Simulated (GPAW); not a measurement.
## SnS in GPAW: convergence with empty bands an atom in the response

Input of the first run (empty bands an atom in the response 2); the others differ in this setting and in those tied to it:

File run.py:

```python
import numpy as np
from ase.dft.bandgap import bandgap
from ase.io import read, write
from gpaw import GPAW, PW
from gpaw.response.df import DielectricFunction

atoms = read('SnS.xyz')

calc = GPAW(mode=PW(450),
            xc='LDA',
            kpts={'size': (2, 4, 3), 'gamma': True},
            occupations={'name': 'fermi-dirac', 'width': 0.001},
            nbands=62,
            convergence={'density': 1e-06},
            maxiter=150,
            txt='gpaw.txt')
atoms.calc = calc
energy = atoms.get_potential_energy()
calc.write('gs.gpw')
write('result.traj', atoms)
print(f'Energy: {energy:.6f} eV')
print('Fermi level:', round(calc.get_fermi_level(), 4), 'eV')
print(f'Gap: {bandgap(calc)[0]:.4f} eV, direct: {bandgap(calc, direct=True)[0]:.4f} eV')

for size in [(2, 3, 3)]:
    name = 'x'.join(str(n) for n in size)
    dense = calc.fixed_density(kpts={'size': size, 'gamma': True},
                               nbands=62, convergence={'bands': 56, 'eigenstates': 1e-7},
                               update_fermi_level=True, txt=f'dense-{name}.txt')
    dense.write(f'{name}.gpw', mode='all')
    df = DielectricFunction(f'{name}.gpw', frequencies=np.array([0.0]), hilbert=False, eta=0.001,
                            ecut=80, nbands=56, intraband=False, txt=f'df-{name}.txt')
    for xc in ['RPA']:
        for direction in ['x', 'y', 'z', [0, 1, 1], [1, 0, 1], [1, 1, 0]]:
            e0, e = df.get_macroscopic_dielectric_constant(xc=xc, direction=direction)
            print(f'{name} {xc} {direction}: {e0:.4f} without, {e:.4f} with local fields')
```

The input SnS.xyz:

```xyz
8
Lattice="11.0486300930 0.0000000000 0.0000000000 0.0000000000 3.9331150161 0.0000000000 0.0000000000 0.0000000000 4.2754252521" Properties=species:S:1:pos:R:3 pbc="T T T"
Sn     9.7294236599      2.9498362621      3.7632293069
Sn     6.8435214796      0.9832787540      1.6255166808
Sn     4.2051086134      2.9498362621      2.6499085713
Sn     1.3192064331      0.9832787540      0.5121959452
S      1.6484556099      2.9498362621      2.2262139288
S      3.8758594366      0.9832787540      0.0885013027
S      7.1727706564      2.9498362621      4.1869239494
S      9.4001744831      0.9832787540      2.0492113233
```

Potentials or basis: the program's PAW data sets (release 1.2.1) made for this functional, pw.

Run with:

```bash
$ OMP_NUM_THREADS=1 python run.py
```

The cell isn't the ideal one: volume scaled by 0.96.

Hardware: 1 thread of Arm Neoverse V1, with other jobs on the host.

The values tried are 2, 3, 5, 8, 12, 18, 26, loosest first. From which on does the dielectric constant stay within 0.05 of the tightest run that finished?

From 18 on.

```csv
empty bands an atom in the response,dielectric constant,SCF cycles,CPU time (s),peak memory (GiB)
2,21.245,13,160,0.51
3,21.415,13,190,0.53
5,21.488,13,230,0.55
8,21.546,13,360,0.59
12,21.590,13,490,0.65
18,21.630,13,710,0.73
26,21.650,13,1200,0.83
```

The tightest run that finished is the yardstick and may itself not be fully converged.

Caveat, for the tightest run too: the k mesh is coarse (spacing up to 0.53 Å⁻¹), so the values aren't converged; the long-wavelength limit can be off by a per cent or two; spin-orbit coupling is left out, which moves the levels of the heavy elements; an odd mesh through Γ misses points on the zone boundary, where band edges often lie.
